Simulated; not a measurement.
Level of theory: DFT PBE, scalar-relativistic, plane waves, PAW. Settings: cutoff 420 eV, Γ-centred meshes spaced at most about 0.3 Å⁻¹ (2π included), Gaussian smearing. No spin polarisation.

Temperature and zero-point effects are left out.

Question: Order these relaxed structures of LiCl by energy, lowest first, with the energy over the lowest of them.
A.

```
CELL_PARAMETERS angstrom
3.62127 0.00000 0.00000
-1.81063 3.13611 0.00000
0.00000 0.00000 12.02068
ATOMIC_POSITIONS crystal
Li 0.33333 0.66667 0.87672
Li 0.66667 0.33333 0.12328
Li 0.66667 0.33333 0.37672
Li 0.33333 0.66667 0.62328
Cl 0.66667 0.33333 0.75000
Cl 0.00000 0.00000 0.00000
Cl 0.33333 0.66667 0.25000
Cl 0.00000 0.00000 0.50000
```

B.

```
CELL_PARAMETERS angstrom
4.98782 0.00000 0.00000
0.00000 4.98782 0.00000
0.00000 0.00000 4.98782
ATOMIC_POSITIONS crystal
Li 0.00000 0.50000 0.00000
Li 0.00000 0.00000 0.50000
Li 0.50000 0.00000 0.00000
Cl 0.50000 0.00000 0.50000
Cl 0.50000 0.50000 0.00000
Cl 0.00000 0.50000 0.50000
```

C.

```
CELL_PARAMETERS angstrom
3.76931 0.00000 0.00000
-1.88465 3.26432 0.00000
0.00000 0.00000 9.25195
ATOMIC_POSITIONS crystal
Li 0.00000 0.50000 0.33333
Li 0.50000 0.00000 0.00000
Li 0.50000 0.50000 0.66667
Cl 0.50000 0.50000 0.16667
Cl 0.00000 0.50000 0.83333
Cl 0.50000 0.00000 0.50000
```

D.

```
CELL_PARAMETERS angstrom
3.90783 0.00000 0.00000
-1.95392 3.38428 0.00000
0.00000 0.00000 15.84528
ATOMIC_POSITIONS crystal
Li 0.33333 0.66667 0.12486
Li 0.33333 0.66667 0.52455
Li 0.66667 0.33333 0.72384
Li 0.00000 0.00000 0.92440
Li 0.66667 0.33333 0.32533
Cl 0.33333 0.66667 0.67509
Cl 0.00000 0.00000 0.07538
Cl 0.66667 0.33333 0.87490
Cl 0.33333 0.66667 0.27585
Cl 0.66667 0.33333 0.47581
```

Answer: D (0 meV/atom), A (31 meV/atom), C (56 meV/atom), B (348 meV/atom). Forms: D P3m1; A P6_3/mmc; C P6_422; B Pm-3m. Counting Cl atoms around Li (those within 1.25 times the shortest such distance or 1.15 times the sum of covalent radii): D has Li 4; A has Li 6; C has Li 4; B has Li 4. All come from invented guesses. Shaken at random and relaxed again, A came back. Shaken at random and relaxed again, D came back.

Cells without such a test can be saddle points. Some types were kept out of the candidates beforehand, so the set may lack a known form.
